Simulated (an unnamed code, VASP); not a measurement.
# Cross-check of VSb2 between VASP and the unnamed code

One calculation is typed for both programs; each brings its own data sets and cutoff. How far apart do they land? The cell is taken from a series of VASP runs on this material, whose earlier steps may have relaxed, scaled or displaced it; both programs get it as it stands.

Program: the unnamed code. Level of theory: plane waves, with VASP 6.6.1 beside it; zone-centre phonons at LDA, DFT+U. Results are calculated unless marked as measured.

## Step 1: Starting point

The structure is tetragonal, space group I4/mcm (No. 140). Conventional cell: a = 6.554 Å, b = 6.554 Å, c = 5.637 Å, α = 90.00°, β = 90.00°, γ = 90.00°. Nearest to Sb lie 4 V at 2.85 Å and 1 Sb at 2.88 Å. Nearest to V lie 2 V at 2.82 Å and 8 Sb at 2.85 Å. Farther neighbours are not listed.

As a file:

```
Sb V
1.0
    -3.27690    3.27690    2.81830
     3.27690   -3.27690    2.81830
     3.27690    3.27690   -2.81830
Sb V
4 2
Cartesian
  1.0190 2.2579 2.8183
  2.2579 -1.0190 2.8183
  2.2579 1.0190 0.0000
  1.0190 4.2959 0.0000
  0.0000 0.0000 4.2274
  0.0000 0.0000 1.4091
```

## Step 2: VASP: zone-centre phonons, LDA, DFT+U

Second derivatives magnify differences that forces hide, and they need a tight electronic threshold.

Lines of VASP's logs that name or quote its potential files are left out.

The input, INCAR:

```
SYSTEM = VSb2
PREC = Accurate
ENCUT = 450
EDIFF = 1E-08
NELM = 100
ISMEAR = 1
SIGMA = 0.15
LREAL = .FALSE.
ALGO = Normal
GGA = CA
NBANDS = 32
ISPIN = 2
MAGMOM = 0 0 0 0 2 2
LDAU = .TRUE.
LDAUTYPE = 2
LDAUL = -1 2
LDAUU = 0 3.25
LDAUJ = 0 0
LDAUPRINT = 1
LASPH = .TRUE.
LMAXMIX = 4
LORBIT = 11
LWAVE = .FALSE.
LCHARG = .FALSE.
KPAR = 4
IBRION = 6
NFREE = 2
POTIM = 0.015
NSW = 1
ISIF = 2
```

The input, POSCAR:

```
VSb2
1.0
   -3.2769000000      3.2769000000      2.8183000000
    3.2769000000     -3.2769000000      2.8183000000
    3.2769000000      3.2769000000     -2.8183000000
Sb V
4 2
Direct
    0.8445136755      0.6554863245      0.5000000000
    0.3445136755      0.8445136755      0.1890273510
    0.1554863245      0.3445136755      0.5000000000
    0.6554863245      0.1554863245      0.8109726490
    0.7500000000      0.7500000000      0.0000000000
    0.2500000000      0.2500000000      0.0000000000
```

The input, KPOINTS:

```
Automatic mesh
0
Gamma
8 8 8
0 0 0
```

The projector-augmented-wave data sets are Sb and V_sv (LDA family, release 64).

Command:

```bash
$ mpirun -np 4 vasp_std
```

Numbers of over 12 decimals in the logs are rounded to 6 here.

What it wrote:

```text
[banner, memory and clock lines left out]
running    4 mpi-ranks, on    1 nodes
 distrk:  each k-point on    1 cores,    4 groups
 distr:  one band on    1 cores,    1 groups

 POSCAR found type information on POSCAR SbV
 POSCAR found :  2 types and       6 ions
 LDA part: xc-table for (Slater(with rela. corr.)+CA(PZ))
 , standard interpolation
 POSCAR, INCAR and KPOINTS ok, starting setup
 FFT: planning ... GRIDC
 FFT: planning ... GRID_SOFT
 FFT: planning ... GRID
 WAVECAR not read
 entering main loop
       N       E                     dE             d eps       ncg     rms          rms(c)
DAV:   1     0.416675978650E+03    0.41668E+03   -0.21256E+04  8920   0.118E+03
DAV:   2    -0.900206782336E+01   -0.42568E+03   -0.40646E+03  8688   0.353E+02
DAV:   3    -0.354273442702E+02   -0.26425E+02   -0.25365E+02  9832   0.871E+01
DAV:   4    -0.360458235670E+02   -0.61848E+00   -0.61404E+00  9528   0.136E+01
DAV:   5    -0.360572397570E+02   -0.11416E-01   -0.11401E-01  9896   0.189E+00    0.254E+01
DAV:   6    -0.402050829611E+02   -0.41478E+01   -0.70301E+01 10224   0.514E+01    0.268E+01
DAV:   7    -0.332464975073E+02    0.69586E+01   -0.41580E+01  9984   0.470E+01    0.102E+01
DAV:   8    -0.331557439601E+02    0.90754E-01   -0.26233E+00  8648   0.786E+00    0.382E+00
DAV:   9    -0.331365204475E+02    0.19224E-01   -0.47279E-01  9816   0.398E+00    0.159E+00
DAV:  10    -0.331517594878E+02   -0.15239E-01   -0.33033E-02  9376   0.116E+00    0.965E-01
DAV:  11    -0.331695874587E+02   -0.17828E-01   -0.37105E-02  9632   0.101E+00    0.372E-01
DAV:  12    -0.331717791641E+02   -0.21917E-02   -0.50326E-03  9552   0.350E-01    0.192E-01
DAV:  13    -0.331725060411E+02   -0.72688E-03   -0.92965E-04  9984   0.117E-01    0.911E-02
DAV:  14    -0.331726648252E+02   -0.15878E-03   -0.29317E-04  9704   0.765E-02    0.436E-02
DAV:  15    -0.331726954832E+02   -0.30658E-04   -0.73167E-05  9528   0.410E-02    0.209E-02
DAV:  16    -0.331727134565E+02   -0.17973E-04   -0.29346E-05  9608   0.205E-02    0.221E-02
DAV:  17    -0.331727228741E+02   -0.94176E-05   -0.15674E-05  9752   0.156E-02    0.190E-02
DAV:  18    -0.331727327968E+02   -0.99226E-05   -0.75709E-05  9560   0.355E-02    0.768E-03
DAV:  19    -0.331727335022E+02   -0.70541E-06   -0.56914E-06  8840   0.123E-02    0.501E-03
DAV:  20    -0.331727337138E+02   -0.21164E-06   -0.57982E-07  9848   0.311E-03    0.210E-03
DAV:  21    -0.331727338514E+02   -0.13757E-06   -0.69119E-07  9336   0.343E-03    0.125E-03
DAV:  22    -0.331727338889E+02   -0.37480E-07   -0.21368E-07  8752   0.187E-03    0.402E-04
DAV:  23    -0.331727338977E+02   -0.88767E-08   -0.19851E-08  6880   0.653E-04
   1 F= -.33172734E+02 E0= -.33172044E+02  d E =-.206995E-02  mag=     1.6745
[...]
2 F= -.33171876E+02 E0= -.33171175E+02  d E =-.210278E-02  mag=     1.6675
[...]
4 F= -.33172249E+02 E0= -.33171559E+02  d E =-.207015E-02  mag=     1.6744
[...]
5 F= -.33172249E+02 E0= -.33171559E+02  d E =-.207035E-02  mag=     1.6743
[...]
6 F= -.33171823E+02 E0= -.33171132E+02  d E =-.207353E-02  mag=     1.6752
[...]
7 F= -.33171823E+02 E0= -.33171132E+02  d E =-.207355E-02  mag=     1.6751
[...]
8 F= -.33172169E+02 E0= -.33171477E+02  d E =-.207699E-02  mag=     1.6747
 Finite differences progress:
  Degree of freedom:   4/  4
  Displacement:        1/  2
  Total:               7/  8
 bond charge predicted
       N       E                     dE             d eps       ncg     rms          rms(c)
DAV:   1    -0.331357402901E+02    0.36429E-01   -0.40479E+00 12816   0.267E+01    0.626E-01
DAV:   2    -0.331721764267E+02   -0.36436E-01   -0.36571E-01 10720   0.341E+00    0.382E-01
DAV:   3    -0.331735172360E+02   -0.13408E-02   -0.12863E-02 13592   0.105E+00    0.452E-01
DAV:   4    -0.331722562959E+02    0.12609E-02   -0.50772E-03 13360   0.661E-01    0.171E-01
DAV:   5    -0.331722320574E+02    0.24239E-04   -0.89698E-04 12936   0.264E-01    0.102E-01
DAV:   6    -0.331721706631E+02    0.61394E-04   -0.41772E-04 13208   0.157E-01    0.359E-02
DAV:   7    -0.331721691513E+02    0.15117E-05   -0.31123E-05 12312   0.477E-02    0.135E-02
DAV:   8    -0.331721688493E+02    0.30199E-06   -0.52660E-06 12272   0.161E-02    0.604E-03
DAV:   9    -0.331721692212E+02   -0.37192E-06   -0.92356E-07 12896   0.790E-03    0.226E-03
DAV:  10    -0.331721693768E+02   -0.15558E-06   -0.33021E-07 12912   0.382E-03    0.205E-03
DAV:  11    -0.331721695245E+02   -0.14772E-06   -0.36226E-07 11368   0.314E-03    0.205E-03
DAV:  12    -0.331721696115E+02   -0.86988E-07   -0.14891E-07 10440   0.194E-03    0.216E-03
DAV:  13    -0.331721694661E+02    0.14543E-06   -0.46852E-07 11936   0.419E-03    0.191E-03
DAV:  14    -0.331721693449E+02    0.12122E-06   -0.55014E-07 12000   0.419E-03    0.162E-03
DAV:  15    -0.331721691249E+02    0.22000E-06   -0.60560E-06 14408   0.139E-02    0.103E-03
DAV:  16    -0.331721691459E+02   -0.21066E-07   -0.12288E-06 13232   0.568E-03    0.834E-04
DAV:  17    -0.331721691520E+02   -0.60481E-08   -0.36942E-08  9192   0.153E-03
   9 F= -.33172169E+02 E0= -.33171477E+02  d E =-.207711E-02  mag=     1.6745
 Finite differences progress:
  Degree of freedom:   4/  4
  Displacement:        2/  2
  Total:               8/  8
```

Hardware: 4 MPI ranks of Intel Xeon 6975P-C (Granite Rapids), shared host.

OUTCAR, selected parts (step 2):

```text
ion  position               nearest neighbor table
   1  0.845  0.655  0.500-   6 2.85   5 2.85   5 2.85   6 2.85   3 2.88   3 3.32   3 3.32   2 3.48
                             4 3.48   4 3.48   2 3.48   2 3.50   4 3.50   2 3.50   4 3.50
   2  0.345  0.845  0.189-   6 2.85   5 2.85   5 2.85   6 2.85   4 2.88   4 3.32   4 3.32   3 3.48
                             1 3.48   1 3.48   3 3.48   1 3.50   3 3.50   1 3.50   3 3.50
   3  0.155  0.345  0.500-   5 2.85   6 2.85   6 2.85   5 2.85   1 2.88   1 3.32   1 3.32   2 3.48
                             4 3.48   4 3.48   2 3.48   2 3.50   4 3.50   4 3.50   2 3.50
   4  0.655  0.155  0.811-   6 2.85   5 2.85   5 2.85   6 2.85   2 2.88   2 3.32   2 3.32   3 3.48
                             1 3.48   1 3.48   3 3.48   1 3.50   3 3.50   1 3.50   3 3.50
   5  0.750  0.750  0.000-   6 2.82   6 2.82   3 2.85   1 2.85   3 2.85   1 2.85   2 2.85   4 2.85
                             4 2.85   2 2.85
   6  0.250  0.250  0.000-   5 2.82   5 2.82   1 2.85   3 2.85   1 2.85   3 2.85   4 2.85   2 2.85
                             4 2.85   2 2.85

  LATTYP: Found a body centered tetragonal cell.
 ALAT       =     6.5538000000
 C/A-ratio  =     0.8600506576

 Subroutine GETGRP returns: Found 16 space group operations
 (whereof  8 operations were pure point group operations)

The static configuration has the point symmetry C_4h.
 The point group associated with its full space group is D_4h.

 Found     59 irreducible k-points:

   k-points           NKPTS =     59   k-points in BZ     NKDIM =     59   number of bands    NBANDS=     32

   dimension x,y,z NGX =    40 NGY =   40 NGZ =   40
   dimension x,y,z NGXF=    80 NGYF=   80 NGZF=   80

   ENCUT  =  450.0 eV  33.07 Ry    5.75 a.u.   9.38  9.38  9.38*2*pi/ulx,y,z

   NELECT =      46.0000    total number of electrons

 k-points in reciprocal lattice and weights: Automatic mesh
   0.00000000  0.00000000  0.00000000       0.002
   0.12500000  0.00000000  0.00000000       0.016
   0.25000000  0.00000000  0.00000000       0.016
   0.37500000  0.00000000  0.00000000       0.016
   0.50000000  0.00000000  0.00000000       0.008
   0.12500000  0.12500000  0.00000000       0.016
   0.25000000  0.12500000  0.00000000       0.031
   0.37500000  0.12500000 -0.00000000       0.031
   0.50000000  0.12500000  0.00000000       0.031
[...]
-0.37500000 -0.37500000  0.37500000       0.004
   0.50000000  0.50000000  0.50000000       0.002

atom =   5  type =  2  l = 2

 onsite density matrix

spin component  1

  0.5308  0.0000 -0.0000 -0.0000  0.0033
  0.0000  0.2260  0.0000 -0.0000 -0.0000
[...]
total drift:                               -0.000000     -0.000000     -0.000329

  FREE ENERGIE OF THE ION-ELECTRON SYSTEM (eV)
  ---------------------------------------------------
  free  energy   TOTEN  =       -33.1721691520 eV

  energy  without entropy=      -33.1700920372  energy(sigma->0) =      -33.17147678

 Eigenvectors and eigenvalues of the dynamical matrix
 ----------------------------------------------------

   1 f  =    6.747597 THz    42.396399 2PiTHz  225.075594 cm-1    27.905804 meV
             X         Y         Z           dx          dy          dz
      1.019026  2.257874  2.818300     0.000000   -0.000000   -0.060347
      2.257874 -1.019026  2.818300     0.000000   -0.000000    0.177314
      2.257874  1.019026  0.000000     0.000000    0.000000    0.060347
      1.019026  4.295926  0.000000     0.000000   -0.000000   -0.177314
      0.000000  0.000000  4.227450     0.301090   -0.611770    0.000000
      0.000000  0.000000  1.409150    -0.301090    0.611770   -0.000000

   2 f  =    6.747597 THz    42.396399 2PiTHz  225.075594 cm-1    27.905804 meV
             X         Y         Z           dx          dy          dz
      1.019026  2.257874  2.818300     0.000000    0.000000   -0.177314
      2.257874 -1.019026  2.818300     0.000000    0.000000   -0.060347
      2.257874  1.019026  0.000000     0.000000    0.000000    0.177314
      1.019026  4.295926  0.000000    -0.000000    0.000000    0.060347
      0.000000  0.000000  4.227450    -0.611770   -0.301090   -0.000000
      0.000000  0.000000  1.409150     0.611770    0.301090    0.000000

   3 f  =    6.582424 THz    41.358593 2PiTHz  219.566047 cm-1    27.222708 meV
             X         Y         Z           dx          dy          dz
      1.019026  2.257874  2.818300     0.194538    0.230155    0.000000
      2.257874 -1.019026  2.818300     0.005063    0.123095    0.000000
      2.257874  1.019026  0.000000     0.194538    0.230155   -0.000000
      1.019026  4.295926  0.000000     0.005063    0.123095   -0.000000
      0.000000  0.000000  4.227450    -0.308791   -0.546493   -0.000000
      0.000000  0.000000  1.409150    -0.308791   -0.546493    0.000000

   4 f  =    6.582424 THz    41.358593 2PiTHz  219.566047 cm-1    27.222708 meV
             X         Y         Z           dx          dy          dz
      1.019026  2.257874  2.818300    -0.123095    0.005063   -0.000000
      2.257874 -1.019026  2.818300    -0.230155    0.194538    0.000000
      2.257874  1.019026  0.000000    -0.123095    0.005063   -0.000000
      1.019026  4.295926  0.000000    -0.230155    0.194538   -0.000000
      0.000000  0.000000  4.227450     0.546493   -0.308791   -0.000000
      0.000000  0.000000  1.409150     0.546493   -0.308791    0.000000

   5 f  =    6.303023 THz    39.603060 2PiTHz  210.246209 cm-1    26.067196 meV
             X         Y         Z           dx          dy          dz
      1.019026  2.257874  2.818300    -0.171467   -0.171467   -0.000000
      2.257874 -1.019026  2.818300    -0.171467    0.171467   -0.000000
      2.257874  1.019026  0.000000     0.171467    0.171467   -0.000000
      1.019026  4.295926  0.000000     0.171467   -0.171467   -0.000000
      0.000000  0.000000  4.227450    -0.000000   -0.000000   -0.618383
      0.000000  0.000000  1.409150    -0.000000    0.000000    0.618383

   6 f  =    5.354443 THz    33.642957 2PiTHz  178.604991 cm-1    22.144187 meV
             X         Y         Z           dx          dy          dz
      1.019026  2.257874  2.818300    -0.353553    0.353553    0.000000
      2.257874 -1.019026  2.818300    -0.353553   -0.353553    0.000000
      2.257874  1.019026  0.000000     0.353553   -0.353553   -0.000000
      1.019026  4.295926  0.000000     0.353553    0.353553    0.000000
      0.000000  0.000000  4.227450     0.000000   -0.000000    0.000000
      0.000000  0.000000  1.409150    -0.000000    0.000000    0.000000

   7 f  =    4.989204 THz    31.348095 2PiTHz  166.421943 cm-1    20.633682 meV
             X         Y         Z           dx          dy          dz
      1.019026  2.257874  2.818300    -0.353553    0.353553    0.000000
      2.257874 -1.019026  2.818300     0.353553    0.353553   -0.000000
      2.257874  1.019026  0.000000     0.353553   -0.353553    0.000000
      1.019026  4.295926  0.000000    -0.353553   -0.353553   -0.000000
      0.000000  0.000000  4.227450     0.000000   -0.000000    0.000000
      0.000000  0.000000  1.409150    -0.000000   -0.000000    0.000000

   8 f  =    4.294011 THz    26.980064 2PiTHz  143.232777 cm-1    17.758593 meV
             X         Y         Z           dx          dy          dz
      1.019026  2.257874  2.818300    -0.000000   -0.000000    0.208359
      2.257874 -1.019026  2.818300    -0.000000    0.000000    0.208359
      2.257874  1.019026  0.000000     0.000000   -0.000000    0.208359
      1.019026  4.295926  0.000000     0.000000   -0.000000    0.208359
      0.000000  0.000000  4.227450     0.000000    0.000000   -0.642785
      0.000000  0.000000  1.409150    -0.000000    0.000000   -0.642785

   9 f  =    3.503317 THz    22.011991 2PiTHz  116.858083 cm-1    14.488549 meV
             X         Y         Z           dx          dy          dz
      1.019026  2.257874  2.818300     0.230282    0.383044    0.000000
      2.257874 -1.019026  2.818300    -0.305736   -0.432629    0.000000
      2.257874  1.019026  0.000000     0.230282    0.383044   -0.000000
      1.019026  4.295926  0.000000    -0.305736   -0.432629   -0.000000
      0.000000  0.000000  4.227450     0.117014    0.076896    0.000000
      0.000000  0.000000  1.409150     0.117014    0.076896   -0.000000

  10 f  =    3.503317 THz    22.011991 2PiTHz  116.858083 cm-1    14.488549 meV
             X         Y         Z           dx          dy          dz
      1.019026  2.257874  2.818300    -0.432629    0.305736   -0.000000
      2.257874 -1.019026  2.818300     0.383044   -0.230282    0.000000
      2.257874  1.019026  0.000000    -0.432629    0.305736    0.000000
      1.019026  4.295926  0.000000     0.383044   -0.230282   -0.000000
      0.000000  0.000000  4.227450     0.076896   -0.117014    0.000000
      0.000000  0.000000  1.409150     0.076896   -0.117014   -0.000000

  11 f  =    3.286626 THz    20.650479 2PiTHz  109.630039 cm-1    13.592386 meV
             X         Y         Z           dx          dy          dz
      1.019026  2.257874  2.818300    -0.309191   -0.309191    0.000000
      2.257874 -1.019026  2.818300    -0.309191    0.309191   -0.000000
      2.257874  1.019026  0.000000     0.309191    0.309191   -0.000000
      1.019026  4.295926  0.000000     0.309191   -0.309191    0.000000
      0.000000  0.000000  4.227450    -0.000000   -0.000000    0.342933
      0.000000  0.000000  1.409150    -0.000000    0.000000   -0.342933

  12 f  =    2.993126 THz    18.806367 2PiTHz   99.839944 cm-1    12.378570 meV
             X         Y         Z           dx          dy          dz
      1.019026  2.257874  2.818300     0.353553    0.353553    0.000000
      2.257874 -1.019026  2.818300    -0.353553    0.353553   -0.000000
      2.257874  1.019026  0.000000    -0.353553   -0.353553    0.000000
      1.019026  4.295926  0.000000     0.353553   -0.353553   -0.000000
      0.000000  0.000000  4.227450     0.000000   -0.000000    0.000000
      0.000000  0.000000  1.409150    -0.000000   -0.000000    0.000000

  13 f  =    2.966547 THz    18.639367 2PiTHz   98.953370 cm-1    12.268649 meV
             X         Y         Z           dx          dy          dz
      1.019026  2.257874  2.818300     0.000000    0.000000    0.412572
      2.257874 -1.019026  2.818300    -0.000000    0.000000    0.542865
      2.257874  1.019026  0.000000    -0.000000   -0.000000   -0.412572
      1.019026  4.295926  0.000000     0.000000   -0.000000   -0.542865
      0.000000  0.000000  4.227450    -0.185584    0.025308    0.000000
      0.000000  0.000000  1.409150     0.185584   -0.025308   -0.000000
    [... 42 further lines ...]
      1.019026  4.295926  0.000000     0.000000    0.000000   -0.454518
      0.000000  0.000000  4.227450     0.000000    0.000000   -0.294664
      0.000000  0.000000  1.409150     0.000000    0.000000   -0.294664

 ELASTIC MODULI CONTR FROM IONIC RELAXATION (kBar)
 Direction    XX          YY          ZZ          XY          YZ          ZX
 --------------------------------------------------------------------------------
 XX         -10.6176    -10.4400     -7.3803     -0.0000      0.0000      0.0000
 YY         -10.4400    -10.6176     -7.3803     -0.0000      0.0000      0.0000
 ZZ          -7.3803     -7.3803     -5.1733     -0.0000      0.0000      0.0000
 XY          -0.0000     -0.0000     -0.0000    -54.4644      0.0000      0.0000
 YZ           0.0000      0.0000      0.0000      0.0000    -37.4596      0.0000
 ZX           0.0000      0.0000     -0.0000      0.0000      0.0000    -37.4611
 --------------------------------------------------------------------------------

 total charge
# of ion       s       p       d       tot
------------------------------------------
    1        1.165   1.256   0.061   2.482
    2        1.165   1.256   0.061   2.482
    3        1.165   1.256   0.061   2.482
    4        1.165   1.256   0.061   2.482
    5        2.222   6.159   3.080  11.461
    6        2.222   6.159   3.080  11.461
--------------------------------------------------
tot          9.106  17.341   6.405  32.852

 magnetization (x)
# of ion       s       p       d       tot
------------------------------------------
    1       -0.007  -0.053   0.003  -0.057
    2       -0.007  -0.053   0.003  -0.057
    3       -0.007  -0.053   0.003  -0.057
    4       -0.007  -0.053   0.003  -0.057
    5        0.010   0.006   0.930   0.946
    6        0.010   0.006   0.930   0.946
--------------------------------------------------
tot         -0.008  -0.201   1.872   1.663
```

CONTCAR:

```
VSb2
   1.00000000000000
    -3.2768999999999999    3.2768999999999999    2.8182999999999998
     3.2768999999999999   -3.2768999999999999    2.8182999999999998
     3.2768999999999999    3.2768999999999999   -2.8182999999999998
  Sb              V
     4     2
Direct
     0.8445136754999965    0.6554863245000035    0.5000000000000000
     0.3445136754999965    0.8445136754999965    0.1890273510000000
     0.1554863245000035    0.3445136754999965    0.5000000000000000
     0.6554863245000035    0.1554863245000035    0.8109726490000000
     0.7473388212752368    0.7473388212752368    0.0000000000000000
     0.2500000000000000    0.2500000000000000    0.0000000000000000
```

The last energy, forces, stress and levels in OUTCAR belong to the last displaced cell, not to the cell of POSCAR. A U on the itinerant d states of such a compound is hard to justify; it moves the bands at the Fermi level.

(Continued in part 2 of 2.)

[Lines on the potential files, build, host, timing and source positions are cut from VASP's logs without a mark.]

[Logs are printed without paths, hosts, clocks, repeated set-up lines and the standing remarks that a program may print on its own settings, such as how far it seeks lower states.]

[Hosts, paths, dates, database ids (printed as entryN), source tags and the programs' standing remarks are cut or masked in the printed files.]
